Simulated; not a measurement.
# BaMn2P2 (I4/mmm): settings compared

Aim: see how the results for BaMn2P2 move with the level of theory and the settings. Levels: PBE+D4, revPBE+D4. Tasks: relaxation of cell and atoms.

Everything below comes from runs of the program. Logs are shortened: lines on timing, memory, paths and dates and some standing lists are left out, and cuts for length are marked.

## (1) Starting point

The structure is tetragonal, space group I4/mmm (No. 139). The conventional cell has a = 4.037 Å, b = 4.037 Å, c = 13.061 Å, α = 90.00°, β = 90.00°, γ = 90.00°. Ba (site symmetry 4/mmm) has 8 P at 3.41 Å and 8 Mn at 3.84 Å as nearest neighbours. Around Mn (site symmetry -4m2) lie 4 P at 2.46 Å. Around P (site symmetry 4mm) lie 4 Mn at 2.46 Å.

## (2) Relaxation of cell and atoms, PBE+D4, collinear spin, ferromagnetic start

File input.yaml:

```yaml
crystal:
  lattice:
    - [-2.0185, 2.0185, 6.5305]
    - [2.0185, -2.0185, 6.5305]
    - [2.0185, 2.0185, -6.5305]
  atoms:
    - { symbol: Ba, position: [0.0, 0.0, 0.0] }
    - { symbol: Mn, position: [0.25, 0.75, 0.5], spin: 4.0 }
    - { symbol: Mn, position: [0.75, 0.25, 0.5], spin: 4.0 }
    - { symbol: P, position: [0.643, 0.643, 0.0] }
    - { symbol: P, position: [0.357, 0.357, 0.0] }
hamiltonian:
  xc: pbe
  pseudopotentials: { kind: paw }
  dispersion: d4
magnetization:
  spin_polarized: true
kpoints:
  mp_grid: { grid: [9, 9, 9] }
scf:
  occupations: { method: fermi_dirac, width: 0.05 }
output:
  forces: true
  stress: true
relax:
  f_tol: 0.01
  max_steps: 40
  cell: { stress_tol: 0.05 }
```

Potentials or basis: built-in PAW.

Started as:

```
dft run input.yaml --threads 2 --pin off --max-ram 5632MiB --backend cpu --events-out ev --progress --plain --runs-dir out
```

Standard output:

```text
Warning: RAYON_NUM_THREADS=2 ignored (pool sized by the plan → 2); use --threads N
basis.fft_grid_basis auto: the FFT boxes are laid along the combinations [[1, 0, 1], [0, 1, 1], [0, 0, 1]] of the cell's own vectors, 4.037, 4.037 and 7.127 Å long. The dense box has 27×27×48 points. Along the cell's own vectors, as sized, it would have 48×48×48, 3.16 times as many. Of the 16 symmetry operations that the crystal satisfies within crystal.symmetry.tolerance (time reversal apart; of a slab, those that keep its plane) the dense box along the cell's own vectors carries 16, and the one as laid loses 12 of those. basis.fft_grid_basis: typed keeps the cell's own vectors: state it where this run's energies or levels are differenced outside the engine with another run's, or held beside a run that keeps those vectors.
Engine: dft, x86_64-unknown-linux-gnu
Pseudopotentials: kind: paw
Pseudopotential: Ba, paw, valence charge 10, recommended cutoff 420 eV (normal), Ba.paw
Pseudopotential: Mn, paw, valence charge 15, recommended cutoff 420 eV (normal), Mn.paw
Pseudopotential: P, paw, valence charge 5, recommended cutoff 420 eV (normal), P.paw
Functional definition: PBE
  parameter kappa = 0.804
  parameter beta = 0.06672455060314922
  exchange = pbe_x(kappa = kappa, mu = beta*pi^2/3)
  correlation = pbe_c(beta = beta)
Crystal: 5 atoms, lattice volume = 106.430 Å³
Basis set: ecut = 420 eV, 2073 PW (Γ), FFT grids on a1+a3, a2+a3, a3, exchange–correlation on 54×54×96 points (8 copies of the dense FFT grid, shifted against one another)
Bands: 35, of which v1, the nominal top of the filled ones, is band 25 counted from 1 (24 counted from 0)
Symmetry: 16 space group operations
Space group: I4/mmm (ITA 139), of the structure as read, at distance tolerance 4.7e-5 Å
Magnetic group: BNS 139.531 (UNI 1191), of the structure as read, at distance tolerance 4.7e-5 Å
k-points: 75 of 729
Non-local potential: Ba, projectors of the file, l = 0: 3, l = 1: 2, l = 2: 2, l = 3: 2
Non-local potential: Mn, projectors of the file, l = 0: 3, l = 1: 2, l = 2: 3, l = 3: 1
Non-local potential: P, projectors of the file, l = 0: 2, l = 1: 2, l = 2: 2
PAW form: soft (Blöchl's): semilocal exchange-correlation on the pseudo side does not see the compensation charge
PAW one-centre angular grid: Ba, 194 points (default); XC on 64 Gauss nodes
PAW one-centre angular grid: Mn, 590 points (default); XC on 64 Gauss nodes
PAW one-centre angular grid: P, 110 points (default); XC on 64 Gauss nodes
Initial density: superposition of atomic densities (chi_scale 0.1, normalization cell, long waves kept (reshape's long-wave potential 0.04 eV rms))
Starting moments: Σ|m| = 8 μB on 2 of 5 sites
Initial wavefunctions: pseudopotential atomic-orbital guess
Functional: x = pbe(κ = 0.804, μ = 0.2195149727645171), c = pbe(β = 0.06672455060314922)
SCF iter   1: F=—  HF=-15263.105306 eV  |F-HF|=—  |Δ(HF+E_count)|=         —  Δρ=2.58e-2 (↑2.58e-2 ↓1.52e-2)  dr2=4.73e0  dr2_m=7.74e-2  M=7.498 μB ∫|m|=7.856 μB  β_m=0.30  ethr=3.10e-3  ⟨swp⟩=10.6  Hψ=29216  notcnv=0  defer=8
Mixer restart at iter 1: flushing history
preconditioner: auto → Kerker (q_TF=auto, 2.406 Å⁻¹)  [metal: Δε(μ)=0.003 eV  Ē_g=8.288 eV  σ=0.050 eV  W_gap=0.02  n_scr=32 (ndim 8)  ℏωp=20.4 eV  f_vac=0.000  D(μ)=6.39/eV (n_scr^D=62)]
spin=Collinear: Kerker preconditioning applied to the charge; magnetization (m = ρ↑ − ρ↓) channel mixes plain (no charge-response kernel on spin).
SCF iter   2: F=—  HF=-15262.378994 eV  |F-HF|=—  |Δ(HF+E_count)|=   7.26e-1  Δρ=1.15e-2 (↑1.15e-2 ↓1.05e-2)  dr2=1.40e0  dr2_m=2.38e-2  M=7.511 μB ∫|m|=7.885 μB  β_m=0.39  ethr=3.10e-3  ⟨swp⟩=2.9  Hψ=8633  notcnv=0  defer=324
SCF iter   3: F=—  HF=-15262.582751 eV  |F-HF|=—  |Δ(HF+E_count)|=   2.04e-1  Δρ=1.13e-2 (↑6.61e-3 ↓1.13e-2)  dr2=3.02e-1  dr2_m=3.30e-2  M=7.296 μB ∫|m|=7.731 μB  β_m=0.57  ethr=2.80e-3  ⟨swp⟩=2.6  Hψ=6504  notcnv=0  defer=326
SCF iter   4: F=—  HF=-15263.058075 eV  |F-HF|=—  |Δ(HF+E_count)|=   4.75e-1  Δρ=1.00e-2 (↑6.45e-3 ↓1.00e-2)  dr2=8.39e-2  dr2_m=5.97e-2  M=6.856 μB ∫|m|=7.404 μB  β_m=0.76  ethr=6.04e-4  ⟨swp⟩=3.6  Hψ=10823  notcnv=0  defer=328
SCF iter   5: F=—  HF=-15263.224549 eV  |F-HF|=—  |Δ(HF+E_count)|=         —  Δρ=1.73e-2 (↑1.73e-2 ↓1.49e-2)  dr2=2.13e-2  dr2_m=2.51e-1  M=5.975 μB ∫|m|=6.639 μB  β_m=0.80  ethr=1.68e-4  ⟨swp⟩=2.9  Hψ=9652  notcnv=0  defer=350
[... 135 lines left out ...]
basis re-selected at this cell: Δ(F+E_penalty+E_count) = +1.996e-3 eV, ΔP = -0.003 GPa vs the last step (what re-selecting the basis moved, of the pressure what is left beyond the Pulay correction that the steps carried, after the strain that the cell walked since its last selection, with what the two solves' SCF thresholds leave and, on support functions, any second-order correction that the steps lacked; it is no measure of the basis error at this ecutwfc). This SCF's stress stands 4.59e-3 GPa from its target on what of the cell is left free (relax.cell.stress_tol is 5.00e-2 GPa) and its largest allowed force component is 1.10e-3 eV/Å (relax.f_tol is 1.00e-2 eV/Å): within both
SCF converged after 11 iterations
Magnetization: 2.8817 μB (26.4409 up, 23.5591 down)
Absolute magnetization: 3.5077 μB (∫|ρ↑−ρ↓|, with the PAW one-centre terms)
Spin contamination: 0.1189 ħ² per cell (⟨S²⟩ above its minimum at these occupations)
Per-site moments (μB) at R_I (Å): [(-0.03644284638604536, 1.3521857366752048), (1.4599040536249273, 0.9336649296216473), (1.4599040536249273, 0.9336649296216473), (-0.06325364354581442, 0.9336649296216475), (-0.06325364354581384, 0.9336649296216473)]
Free energy (F): -15264.295950 eV
Harris-Foulkes:  -15264.295950 eV  (|F-HF|=3.09e-11)
Internal energy: -15264.273657 eV  (E = F + TS)
E sigma→0 (E₀):  -15264.284804 eV
Entropy (-TS):   -0.022292 eV (-4.458 meV/atom)
Fermi energy:    12.572694 eV
--- Per-component energies (eV) ---
  E_band       = -496.805382
  E_kinetic    = 934.557199
  E_local      = -6440.963118  (includes V_loc(G=0)·N_el)
  E_nonlocal   = 604.281057
  E_hartree    = 2804.824923
  E_xc         = -525.291773
  E_vxc        = -557.510945  (∫ρ·V_xc dr)
  E_paw        = -8963.564899  (= ΣΔE_a)
  E_vpaw       = -646.820005  (= ΣTr[D̂ρ^β])
  E_aug_tail   = -0.000016  (compensation charges beyond the density's cutoff)
  E_ewald      = -3676.358461
  E_disp       = -1.758571  (pairwise vdW)
  E_smearing   = -0.022292  (= −TS)
  E_closure    = -0.000000  (closes the sum)
  Σ components = -15264.295950   (vs F -15264.295950, Δ=0.00e0)
--- Forces (eV/Å), atoms counted from 1 ---
  atom   1  Ba    -0.00000000     0.00000000     0.00000000
  atom   2  Mn     0.00000000    -0.00000000    -0.00000000
  atom   3  Mn    -0.00000000    -0.00000000     0.00000000
  atom   4  P     -0.00000000     0.00000000     0.00109804
  atom   5  P      0.00000000    -0.00000000    -0.00109804
  max |Σ_I F_I| component: 5.20e-18 eV/Å
--- Stress (GPa, compression-positive) ---
        0.004595       0.000000       0.000000
        0.000000       0.004595      -0.000000
        0.000000      -0.000000       0.003564
  P = ⅓ Tr σ = 0.0043 GPa (0.043 kbar)
--- Relaxed structure (7 steps of the walk, 6 accepted, 1 SCFs on fresh bases) ---
  F+E_penalty+E_count = -15264.29594993 eV   max|allowed force component| = 1.098e-3 eV/Å   (the final SCF, on the basis selected at the relaxed cell)
  cell:  # Å, volume = 89.8568 Å³
    - [-1.879491237385751, 1.879491237385751, 6.359317985417371]
    - [1.879491237385751, -1.879491237385751, 6.359317985417371]
    - [1.879491237385751, 1.879491237385751, -6.359317985417371]
  atoms:
    - { symbol: Ba, position: [-5.188165973537884e-23, -5.1881659735376455e-23, -5.009230719857808e-35] }
    - { symbol: Mn, position: [0.24999999999999994, 0.7500000000000001, 0.5000000000000001] }
    - { symbol: Mn, position: [0.7500000000000001, 0.24999999999999994, 0.5000000000000001] }
    - { symbol: P, position: [0.6508383228636818, 0.6508383228636818, -8.019157253487378e-34] }
    - { symbol: P, position: [0.34916167713631807, 0.34916167713631807, -1.2127497651772015e-33] }
```

It took 5.3 min on 2 threads of Intel Xeon at 2.50GHz (Skylake/Cascade Lake), shared host; peak memory 0.73 GiB.

What came out:

- Free energy: -15264.2959 eV
- Relaxed volume: 17.97 Å³/atom
- Relaxed cell: a = 6.892 Å, b = 6.892 Å, c = 6.892 Å, α = 148.35°, β = 148.35°, γ = 45.37°
- Space group after relaxing (to 0.05 Å): I4/mmm (No. 139)
- Energy gained by relaxing: 214.8 meV/atom
- Ionic steps: 7
- Pressure after relaxing: 0.0 GPa
- Net moment: 2.88 μB per cell
- Absolute moment: 3.51 μB per cell
- Site moments: Ba -0.04; Mn +1.46; P -0.06 μB

Step by step:
```tsv
step	energy change (eV)	largest force (eV/Å)	volume (Å³)
1	0.0000	1.4604	106.43
2	-0.8317	1.2881	94.73
3	-1.0652	0.3157	90.34
4	-1.0757	0.0182	89.83
5	-1.0758	0.0026	89.85
6	-1.0759	0.0009	89.86
7	-1.0739	0.0011	89.86
```

Final structure:
```
CELL_PARAMETERS angstrom
-1.87949 1.87949 6.35932
1.87949 -1.87949 6.35932
1.87949 1.87949 -6.35932
ATOMIC_POSITIONS crystal
Ba 0.00000 0.00000 0.00000
Mn 0.25000 0.75000 0.50000
Mn 0.75000 0.25000 0.50000
P 0.65084 0.65084 0.00000
P 0.34916 0.34916 0.00000
```

Caveat: the volume moved by over 15 %; the plane-wave basis is chosen anew once the cell has moved, so the energies of steps on either side of that aren't comparable; the volume moved by -16 % from the deposited cell, more than functionals usually miss; only a ferromagnetic start was run, and an antiferromagnetic order may lie lower in energy.

## (3) Relaxation of cell and atoms, revPBE+D4, collinear spin, ferromagnetic start

Edit input.yaml of step 2 so:

```diff
@@ -12,3 +12,3 @@
 hamiltonian:
-  xc: pbe
+  xc: revpbe
   pseudopotentials: { kind: paw }
```

Potentials or basis: built-in PAW.

Started as:

```
dft run input.yaml --threads 2 --pin off --max-ram 5632MiB --backend cpu --events-out ev --progress --plain --runs-dir out
```

Run time: 5 min. Hardware: 2 threads of Intel Xeon at 2.50GHz (Skylake/Cascade Lake), shared host; peak memory 0.73 GiB.

The run converged. Its results:

```
Free energy                            : -15283.3653 eV
Relaxed volume                         : 17.96 Å³/atom
Relaxed cell                           : a = 6.906 Å, b = 6.906 Å, c = 6.906 Å, α = 148.47°, β = 148.47°, γ = 45.19°
Space group after relaxing (to 0.05 Å) : I4/mmm (No. 139)
Energy gained by relaxing              : 206.0 meV/atom
Ionic steps                            : 8
Pressure after relaxing                : 0.0 GPa
Net moment                             : 2.94 μB per cell
Absolute moment                        : 3.60 μB per cell
Site moments                           : Ba -0.04; Mn +1.50; P -0.07 μB
```

Stress tensor (GPa, compression positive):
```
-0.04  0.00  0.00
 0.00 -0.04  0.00
 0.00  0.00  0.04
```

The path:
```
step  energy change (eV)  largest force (eV/Å)  volume (Å³)
   1              0.0000                1.2504       106.43
   2             -0.6969                1.2234        96.76
   3             -0.8179                1.4904        85.98
   4             -1.0166                0.4372        90.06
   5             -1.0303                0.1201        90.28
   6             -1.0327                0.0104        89.81
   7             -1.0328                0.0000        89.78
   8             -1.0302                0.0003        89.78
```

Final structure:
```yaml
crystal:
  lattice:
    - [-1.87623, 1.87623, 6.37627]
    - [1.87623, -1.87623, 6.37627]
    - [1.87623, 1.87623, -6.37627]
  atoms:
    - { symbol: Ba, position: [0.00000, 0.00000, 0.00000] }
    - { symbol: Mn, position: [0.25000, 0.75000, 0.50000] }
    - { symbol: Mn, position: [0.75000, 0.25000, 0.50000] }
    - { symbol: P, position: [0.65043, 0.65043, 0.00000] }
    - { symbol: P, position: [0.34957, 0.34957, 0.00000] }
```

Caveat: the volume moved by over 15 %; the plane-wave basis is chosen anew once the cell has moved, so the energies of steps on either side of that aren't comparable; the volume moved by -16 % from the deposited cell, more than functionals usually miss; only a ferromagnetic start was run, and an antiferromagnetic order may lie lower in energy; the PAW data sets come from PBE, with cores solved anew for the run's functional, which leaves a small shift of forces and pressure. Spin-orbit coupling is left out, which matters for the levels of Ba.
